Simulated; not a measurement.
What moves the pressure of LiBr?

```xyz
2
Lattice="0.0000 2.7445 2.7445 2.7445 0.0000 2.7445 2.7445 2.7445 0.0000" Properties=species:S:1:pos:R:3 pbc="T T T"
Li    0.0000    0.0000    0.0000
Br    2.7445    2.7445    2.7445
```

Atom numbers follow the list: Li1, Br2.

The cell is COD entry 1011363, as deposited and not checked against the literature; nothing was relaxed. It is an old determination, and later ones may differ.

Method: DFT, PBE, all-electron LAPW, scalar-relativistic.

Numerical set-up: a Γ-centred 8×8×8 k mesh, Fermi–Dirac smearing of 0.03 eV, basis error target 0.5 meV/atom, no spin polarisation.

In this reference run the pressure is 0.3 GPa (positive in compression). Each change below is made alone, on the same k mesh, with fractional coordinates held unless an atom is moved; x, y and z are the Cartesian axes.

(1) Order the changes by the shift of the pressure, most negative first.
A. functional lda
B. volume scaled by 0.97
C. z strained by +2 % at fixed volume
D. functional pbesol
E. volume scaled by 1.03

Answers

(1) A (-3.0 GPa), D (-1.5 GPa), E (-0.8 GPa), C (0.0 GPa), B (+0.9 GPa).

Time and hardware: 6 timed runs behind this (inputs of 2 atoms) took 1.9 to 6.6 s of wall time each (median 3.8 s), on one thread (processor not recorded). The program was a development build.
